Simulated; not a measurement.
## WS2 with arsenic replacing S — gradients around a point defect

Defect: arsenic replacing S, cell charge -1, 54 atoms; a supercell of WS2 (space group P6_3/mmc) built from a structure deposited in the COD, with the ions relaxed around the defect (PBE).

Space group P3m1 (No. 156); a = 9.5400, c = 12.5000 Å, γ = 120.00°.

```csv
site,Wyckoff,site symmetry,x,y,z
W1,1a,3m.,0.0000,0.0000,0.2500
W2,6e,1,0.0000,0.3333,0.2497
W6,1b,3m.,0.3333,0.6667,0.2497
W8,1c,3m.,0.6667,0.3333,0.2497
W10,3d,.m.,0.1115,0.8885,0.7506
W12,3d,.m.,0.1108,0.5554,0.7515
W14,3d,.m.,0.4450,0.2225,0.7507
As,1a,3m.,0.0000,0.0000,0.6084
S20,6e,1,0.0002,0.3334,0.6255
S24,1b,3m.,0.3333,0.6667,0.6262
S26,1c,3m.,0.6667,0.3333,0.6251
S28,3d,.m.,0.1110,0.8890,0.1242
S30,3d,.m.,0.1111,0.5555,0.1241
S32,3d,.m.,0.4444,0.2222,0.1242
S37,1a,3m.,0.0000,0.0000,0.8744
S38,6e,1,0.9990,0.3330,0.8764
S42,1b,3m.,0.3333,0.6667,0.8766
S44,1c,3m.,0.6667,0.3333,0.8763
S46,3d,.m.,0.1112,0.8888,0.3755
S48,3d,.m.,0.1111,0.5556,0.3753
S50,3d,.m.,0.4445,0.2223,0.3753
```

One atom of each set is listed.

Computed with an electronic-structure code: DFT, PBE, plane waves and PAW, scalar-relativistic, 420 eV cutoff, Γ-centred 3×3×2 k-points, Fermi–Dirac smearing 0.01 eV, cell charge -1.

C_Q = eQV_zz/h, which is 24.18 MHz for Q = 1 b and V_zz = 10²¹ V/m²; η = (V_xx − V_yy)/V_zz.

Moments used: Q(75As) = 311.0 mb; Q(33S) = -69.40 mb. A dash for C_Q marks nuclei without such a moment.

The last gradient column comes from a run on the pure host: its own cell of 6 atoms at the same lattice, PBE, 12×12×3 k-points, ions relaxed with PBE. Small differences can come from the two k-meshes.

Q: List the sites by distance from the defect with their parameters.

A: The run is not spin-polarised.

| site | atoms alike | distance (Å) | V_zz (10²¹ V/m²) | η | C_Q (MHz) | V_zz (η) in the pure host |
| --- | --- | --- | --- | --- | --- | --- |
| As | 1 | 0.00 | -10.65 | 0.00 | -80.1 | S -4.57 (0.00) |
| W10 | 3 | 2.56 | -18.52 | 0.02 | – | -17.56 (0.00) |
| S20 | 6 | 3.19 | -4.60 | 0.16 | 7.71 | -4.57 (0.00) |
| S37 | 1 | 3.32 | -4.57 | 0.00 | 7.66 | -4.57 (0.00) |
| S46 | 3 | 3.44 | -4.40 | 0.02 | 7.38 | -4.57 (0.00) |
| W14 | 3 | 4.08 | -16.42 | 0.16 | – | -17.56 (0.00) |
| W1 | 1 | 4.48 | -17.95 | 0.00 | – | -17.56 (0.00) |
| S38 | 6 | 4.62 | -4.16 | 0.26 | 6.98 | -4.57 (0.00) |
| S50 | 3 | 4.69 | -4.66 | 0.02 | 7.82 | -4.57 (0.00) |
| W12 | 3 | 5.18 | -17.00 | 0.17 | – | -17.56 (0.00) |
| W2 | 6 | 5.50 | -17.56 | 0.00 | – | -17.56 (0.00) |
| S26 | 1 | 5.51 | -4.38 | 0.00 | 7.35 | -4.57 (0.00) |
| W8 | 1 | 7.10 | -17.79 | 0.00 | – | -17.56 (0.00) |
| S30 | 3 | 7.76 | -4.63 | 0.00 | 7.77 | -4.57 (0.00) |

The nearest sites are listed, then the nearest (where missing) and the farthest of each element: 14 of 21 sites, with |V_zz| up to 17.65 on the others.

Against the pure host, among the host's own atoms, the gradient tensor moves most on W10 at 2.56 Å, by 4.38 along its most changed direction (V_zz from -17.56 to -18.52); on S30, the farthest listed (7.76 Å), it moves by 0.06.

The impurity has 3 W at 2.56 Å.

The defect repeats with the cell of 54 atoms, so it feels its images. W12, S26, W8 and S30 lie about as near to a second image as to the first, so V_zz and η there (zeros too) aren't those beside a lone defect. The relaxation keeps the site symmetry 3m of the start, so the impurity can move only along its axis; a start off the site could end lower. A uniform background compensates the cell's charge. Without spin–orbit coupling the gradients at and beside W can be off by some per cent, at some sites by more.

Run times: of two timed runs behind this (inputs of 6 to 54 atoms), the shorter took 1.9 min of wall time and the longer 4.4 min, on 1 to 4 threads of Arm Neoverse N1 or Arm Neoverse V2. Launch command of the longer: `dft run input.yaml --threads 4 --pin off --max-ram 8192MiB --backend cpu --events-out ev --progress --plain --runs-dir out`. The machines were shared, and the program was a development build.
